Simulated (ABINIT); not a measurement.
# MnNi3 (Pm-3m) in ABINIT: single point with PBE

Aim: the single point of MnNi3 with PBE.

Everything below comes from runs of ABINIT 10.8.3 (patched build). Logs are shortened: lines on timing, memory, paths and dates and some standing lists are left out, and cuts for length are marked. The log counts tension as positive stress, the text compression.

**1. Starting point**

It takes space group Pm-3m (No. 221, cubic). The conventional cell has a = 3.593 Å, b = 3.593 Å, c = 3.593 Å, α = 90.00°, β = 90.00°, γ = 90.00°. Ni (site symmetry 4/mmm) is surrounded by 8 Ni at 2.54 Å and 4 Mn at 2.54 Å. Mn (site symmetry m-3m) has 12 Ni at 2.54 Å as nearest neighbours.

**2. Single point, PBE, collinear spin, ferromagnetic start**

The input, run.abi:

```
pp_dirpath "./"
pseudos "Ni.GGA_PBE-JTH.xml, Mn.GGA_PBE-JTH.xml"

acell 6.7897859658 6.7897859658 6.7897859658
rprim
     1.0000000000     0.0000000000     0.0000000000
     0.0000000000     1.0000000000     0.0000000000
     0.0000000000     0.0000000000     1.0000000000
ntypat 2
znucl 28 25
natom 4
typat 1 1 1 2
xcart
     1.7965000000     1.7965000000     0.0000000000
     1.7965000000     0.0000000000     1.7965000000
     0.0000000000     1.7965000000     1.7965000000
     0.0000000000     0.0000000000     0.0000000000 Angstrom

ecut 1115.666836 eV
pawecutdg 63.0
pawxcdev 0

kptopt 1
ngkpt 7 7 7
nshiftk 1
shiftk 0.0 0.0 0.0

ixc 11

nband 44
occopt 3
tsmear 0.05 eV

nsppol 2
spinat
     0.0000000000     0.0000000000     2.5000000000
     0.0000000000     0.0000000000     2.5000000000
     0.0000000000     0.0000000000     2.5000000000
     0.0000000000     0.0000000000     5.0000000000

nstep 100
tolvrs 1.0e-9

iomode 3
prtwf 0
prtden 0
prteig 0
prtebands 0
```

Potentials or basis: JTH PAW PBE v2.0.

The run is started by

```console
abinit run.abi > log 2>&1
```

run.abo:

```text
.Version 10.8.3 of ABINIT
 Symmetries : space group Pm -3 m (#221); Bravais cP (primitive cubic)
================================================================================
 Values of the parameters that define the memory need of the present run
     intxc =       0    ionmov =       0      iscf =      17    lmnmax =      18
     lnmax =       6     mgfft =      40  mpssoang =       3    mqgrid =    3001
     natom =       4  nloc_mem =       2    nspden =       2   nspinor =       1
    nsppol =       2      nsym =      48    n1xccc =       1    ntypat =       2
    occopt =       3   xclevel =       2
       mpw =        3939          nfft =       64000          nkpt =          20
 PAW method is used; the additional fine FFT grid is defined by:
   mgfftf=        50    nfftf =    125000
================================================================================
================================================================================

--------------------------------------------------------------------------------
------------- Echo of variables that govern the present computation ------------
--------------------------------------------------------------------------------
 -outvars: echo values of preprocessed input variables --------
            acell      6.7897859658E+00  6.7897859658E+00  6.7897859658E+00 Bohr
              amu      5.86900000E+01  5.49380500E+01
             ecut      4.10000000E+01 Hartree
              ixc          11
         kptrlatt        7    0    0      0    7    0      0    0    7
          kptrlen      4.75285018E+01
            natom           4
            nband          44
            ngfft          40      40      40
          ngfftdg          50      50      50
             nkpt          20
           nspden           2
           nsppol           2
            nstep         100
             nsym          48
           ntypat           2
           occopt           3
        pawecutdg      6.30000000E+01 Hartree
         pawxcdev           0
           prtden           0
        prtebands           0
           prteig           0
            prtwf           0
          spgroup         221
           spinat      0.0000000000E+00  0.0000000000E+00  2.5000000000E+00
                       0.0000000000E+00  0.0000000000E+00  2.5000000000E+00
                       0.0000000000E+00  0.0000000000E+00  2.5000000000E+00
                       0.0000000000E+00  0.0000000000E+00  5.0000000000E+00
           tolvrs      1.00000000E-09
           tsmear      1.83746611E-03 Hartree
            typat      1  1  1  2
           useylm           1
           xangst      1.7964999988E+00  1.7964999988E+00  0.0000000000E+00
                       1.7964999988E+00  0.0000000000E+00  1.7964999988E+00
                       0.0000000000E+00  1.7964999988E+00  1.7964999988E+00
                       0.0000000000E+00  0.0000000000E+00  0.0000000000E+00
            xcart      3.3948929829E+00  3.3948929829E+00  0.0000000000E+00
                       3.3948929829E+00  0.0000000000E+00  3.3948929829E+00
                       0.0000000000E+00  3.3948929829E+00  3.3948929829E+00
                       0.0000000000E+00  0.0000000000E+00  0.0000000000E+00
             xred      5.0000000000E-01  5.0000000000E-01  0.0000000000E+00
                       5.0000000000E-01  0.0000000000E+00  5.0000000000E-01
                       0.0000000000E+00  5.0000000000E-01  5.0000000000E-01
                       0.0000000000E+00  0.0000000000E+00  0.0000000000E+00
            znucl       28.00000   25.00000

================================================================================

 chkinp: Checking input parameters for consistency.

================================================================================
== DATASET  1 ==================================================================

--- !DatasetInfo
iteration_state: {dtset: 1, }
dimensions: {natom: 4, nkpt: 20, mband: 44, nsppol: 2, nspinor: 1, nspden: 2, mpw: 3939, }
cutoff_energies: {ecut:  41.0, pawecutdg:  63.0, }
electrons: {nelect:   6.90000000E+01, charge:   0.00000000E+00, occopt:   3.00000000E+00, tsmear:   1.83746611E-03, }
meta: {optdriver: 0, ionmov: 0, optcell: 0, iscf: 17, paral_kgb: 0, }
...

 Exchange-correlation functional for the present dataset will be:
  GGA: Perdew-Burke-Ernzerhof functional - ixc=11
  J.P.Perdew, K.Burke, M.Ernzerhof, PRL 77, 3865 (1996)

 Real(R)+Recip(G) space primitive vectors, cartesian coordinates (Bohr,Bohr^-1):
 R(1)=  6.7897860  0.0000000  0.0000000  G(1)=  0.1472800  0.0000000  0.0000000
 R(2)=  0.0000000  6.7897860  0.0000000  G(2)=  0.0000000  0.1472800  0.0000000
 R(3)=  0.0000000  0.0000000  6.7897860  G(3)=  0.0000000  0.0000000  0.1472800
 Unit cell volume ucvol=  3.1301724E+02 bohr^3
[... 104 lines left out ...]

 Integrated electronic and magnetization densities in atomic spheres:
 ------------------------------------------------------------------------------------------------------------
 Radius=ratsph(iatom), smearing ratsm=  0.0000. Diff(up-dn)=approximate z local magnetic moment.
    Atom    Radius    up_density   dn_density  Total(up+dn)  Diff(up-dn)
    1 Ni   1.81432     8.207869     7.613842     15.821711     0.594026
    2 Ni   1.81432     8.207869     7.613842     15.821711     0.594026
    3 Ni   1.81432     8.207869     7.613842     15.821711     0.594026
    4 Mn   2.11192     8.181051     4.987297     13.168348     3.193754
 ------------------------------------------------------------------------------------------------------------
  Sum:                32.804657    27.828823     60.633480     4.975834
 Total magnetization (from the atomic spheres):                4.975834
 Total magnetization (exact up - dn):                          4.883831

================================================================================

 ----iterations are completed or convergence reached----

 Mean square residual over all n,k,spin=   79.886E-09; max=  79.526E-06
 reduced coordinates (array xred) for    4 atoms
       0.500000000000      0.500000000000      0.000000000000
       0.500000000000      0.000000000000      0.500000000000
       0.000000000000      0.500000000000      0.500000000000
       0.000000000000      0.000000000000      0.000000000000
 rms dE/dt=  0.0000E+00; max dE/dt=  0.0000E+00; dE/dt below (all hartree)
    1       0.000000000000      0.000000000000      0.000000000000
    2       0.000000000000      0.000000000000      0.000000000000
    3       0.000000000000      0.000000000000      0.000000000000
    4       0.000000000000      0.000000000000      0.000000000000

 cartesian coordinates (angstrom) at end:
    1      1.79649999878642     1.79649999878642     0.00000000000000
    2      1.79649999878642     0.00000000000000     1.79649999878642
    3      0.00000000000000     1.79649999878642     1.79649999878642
    4      0.00000000000000     0.00000000000000     0.00000000000000

 cartesian forces (hartree/bohr) at end:
    1     -0.00000000000000    -0.00000000000000    -0.00000000000000
    2     -0.00000000000000    -0.00000000000000    -0.00000000000000
    3     -0.00000000000000    -0.00000000000000    -0.00000000000000
    4     -0.00000000000000    -0.00000000000000    -0.00000000000000
 frms,max,avg= 0.0000000E+00 0.0000000E+00   0.000E+00  0.000E+00  0.000E+00 h/b

 cartesian forces (eV/Angstrom) at end:
    1     -0.00000000000000    -0.00000000000000    -0.00000000000000
    2     -0.00000000000000    -0.00000000000000    -0.00000000000000
    3     -0.00000000000000    -0.00000000000000    -0.00000000000000
    4     -0.00000000000000    -0.00000000000000    -0.00000000000000
 frms,max,avg= 0.0000000E+00 0.0000000E+00   0.000E+00  0.000E+00  0.000E+00 e/A
 length scales=  6.789785965800  6.789785965800  6.789785965800 bohr
              =  3.592999997573  3.592999997573  3.592999997573 angstroms
 Fermi (or HOMO) energy (hartree) =   0.37823   Average Vxc (hartree)=  -0.47297
 Magnetization (Bohr magneton)=  4.88383669E+00
 Total spin up =  3.69419183E+01   Total spin down =  3.20580817E+01
 Eigenvalues (hartree) for nkpt=  20  k points, SPIN UP:
 kpt#   1, nband= 44, wtk=  0.00292, kpt=  0.0000  0.0000  0.0000 (reduced coord)
  -3.42391   -3.42299   -3.42299   -2.58092   -1.96953   -1.96953   -1.96953   -1.96699
  -1.96699   -1.96699   -1.96526   -1.96526   -1.96526   -1.43183   -1.43183   -1.43183
   0.06132    0.20575    0.20575    0.22639    0.23203    0.23203    0.23203    0.29794
   0.29794    0.29794    0.33848    0.33848    0.35625    0.36207    0.36207    0.36207
   0.36990    0.36990    0.38252    0.38252    0.38252    0.46862    0.46862    0.46862
   0.70695    0.70695    0.72542    0.88609
      occupation numbers for kpt#   1
   1.00000    1.00000    1.00000    1.00000    1.00000    1.00000    1.00000    1.00000
   1.00000    1.00000    1.00000    1.00000    1.00000    1.00000    1.00000    1.00000
   1.00000    1.00000    1.00000    1.00000    1.00000    1.00000    1.00000    1.00000
   1.00000    1.00000    1.00000    1.00000    0.99999    0.99985    0.99985    0.99985
   0.98935    0.98935    0.08840    0.08840    0.08840    0.00000    0.00000    0.00000
   0.00000    0.00000    0.00000    0.00000
 prteigrs : prtvol=0 or 1, do not print more k-points.

 Eigenvalues (hartree) for nkpt=  20  k points, SPIN DOWN:
 kpt#   1, nband= 44, wtk=  0.00292, kpt=  0.0000  0.0000  0.0000 (reduced coord)
  -3.39591   -3.39497   -3.39497   -2.44903   -1.94233   -1.94233   -1.94233   -1.94026
  -1.94026   -1.94026   -1.93748   -1.93748   -1.93748   -1.30283   -1.30283   -1.30283
   0.06473    0.23600    0.23926    0.23926    0.26333    0.26333    0.26333    0.33073
   0.33073    0.33073    0.36343    0.36343    0.38518    0.39524    0.39524    0.39524
   0.45059    0.45059    0.46916    0.46916    0.46916    0.47204    0.47204    0.47204
   0.73847    0.73847    0.74664    0.88422
      occupation numbers for kpt#   1
   1.00000    1.00000    1.00000    1.00000    1.00000    1.00000    1.00000    1.00000
   1.00000    1.00000    1.00000    1.00000    1.00000    1.00000    1.00000    1.00000
   1.00000    1.00000    1.00000    1.00000    1.00000    1.00000    1.00000    1.00000
   1.00000    1.00000    0.99968    0.99968    0.02230    0.00010    0.00010    0.00010
   0.00000    0.00000    0.00000    0.00000    0.00000    0.00000    0.00000    0.00000
   0.00000    0.00000    0.00000    0.00000
 prteigrs : prtvol=0 or 1, do not print more k-points.

--- !EnergyTerms
iteration_state     : {dtset: 1, }
comment             : Components of total free energy in Hartree
kinetic             :  9.94029449127319E+01
hartree             :  1.45186013270652E+02
xc                  : -2.37106095970129E+01
Ewald energy        : -4.02984118271671E+02
psp_core            :  2.11216358305535E+01
local_psp           : -4.30710009559817E+02
PAW spherical_terms : -2.57458201376871E+01
internal            : -6.17439963552251E+02
'-kT*entropy'       : -9.62568399343983E-04
total_energy        : -6.17440926120650E+02
total_energy_eV     : -1.68014235247452E+04
...

--- !EnergyTermsDC
iteration_state     : {dtset: 1, }
comment             : '"Double-counting" decomposition of free energy'
band_energy         : -5.78244819241135E+01
Ewald energy        : -4.02984118271671E+02
psp_core            :  2.11216358305535E+01
xc_dc               : -1.38048261120928E+02
PAW spherical_terms : -3.97047411846985E+01
internal            : -6.17439966670857E+02
'-kT*entropy'       : -9.62568399343983E-04
total_energy_dc     : -6.17440929239257E+02
total_energy_dc_eV  : -1.68014236096068E+04
...

--- !EnergyTermsWithPAWCore
iteration_state     : {dtset: 1, }
comment             : 'Components of total free energy, including PAW core contributions'
Total energy        : -5.72104330083433E+03
Total energy DC     : -5.72104330395294E+03
Total energy (eV)   : -1.55677518988985E+05
Total energy DC (eV): -1.55677519073847E+05
...

 Cartesian components of stress tensor (hartree/bohr^3)
  sigma(1 1)=  1.13948120E-04  sigma(3 2)=  0.00000000E+00
  sigma(2 2)=  1.13948120E-04  sigma(3 1)=  0.00000000E+00
  sigma(3 3)=  1.13948120E-04  sigma(2 1)=  0.00000000E+00

-Cartesian components of stress tensor (GPa)         [Pressure= -3.3525E+00 GPa]
- sigma(1 1)=  3.35246944E+00  sigma(3 2)=  0.00000000E+00
- sigma(2 2)=  3.35246944E+00  sigma(3 1)=  0.00000000E+00
- sigma(3 3)=  3.35246944E+00  sigma(2 1)=  0.00000000E+00

== END DATASET(S) ==============================================================
================================================================================

 -outvars: echo values of variables after computation  --------
            acell      6.7897859658E+00  6.7897859658E+00  6.7897859658E+00 Bohr
           etotal     -6.1744092924E+02
            fcart     -0.0000000000E+00 -0.0000000000E+00 -0.0000000000E+00
                      -0.0000000000E+00 -0.0000000000E+00 -0.0000000000E+00
                      -0.0000000000E+00 -0.0000000000E+00 -0.0000000000E+00
                      -0.0000000000E+00 -0.0000000000E+00 -0.0000000000E+00
           strten      1.1394812012E-04  1.1394812012E-04  1.1394812012E-04
                       0.0000000000E+00  0.0000000000E+00  0.0000000000E+00
           xangst      1.7964999988E+00  1.7964999988E+00  0.0000000000E+00
                       1.7964999988E+00  0.0000000000E+00  1.7964999988E+00
                       0.0000000000E+00  1.7964999988E+00  1.7964999988E+00
                       0.0000000000E+00  0.0000000000E+00  0.0000000000E+00
             xred      5.0000000000E-01  5.0000000000E-01  0.0000000000E+00
                       5.0000000000E-01  0.0000000000E+00  5.0000000000E-01
                       0.0000000000E+00  5.0000000000E-01  5.0000000000E-01
                       0.0000000000E+00  0.0000000000E+00  0.0000000000E+00
 Calculation completed.
```

Wall time 8.9 min (1 thread of Arm Neoverse V1, shared host); peak memory 0.3 GiB.

What came out:

```
Free energy                                           : -16801.4236 eV
Pressure                                              : -3.4 GPa
Band gap on the k mesh                                : none (metal or under the smearing width)
Net moment                                            : 4.88 μB per cell
Site moments                                          : Ni +0.59; Mn +3.19 μB
Valence electrons inside the program's atomic spheres : Ni 15.82; Mn 13.17
```

**3. The reference run**

An earlier run on the cell as given: functional PBE; potentials or basis JTH PAW PBE v2.0; cutoff 1116 eV; k mesh 7 × 7 × 7; occupations fermi-dirac, width 0.05 eV; collinear spin, ferromagnetic start; starting moments [1.0, 1.0, 1.0, 4.0] μB.

- Pressure: -3.4 GPa
- Band gap on the k mesh: none (metal or under the smearing width)
- Net moment: 4.88 μB per cell
- Site moments: Ni +0.59; Mn +3.19 μB
- Valence electrons inside the program's atomic spheres: Ni 15.82; Mn 13.17
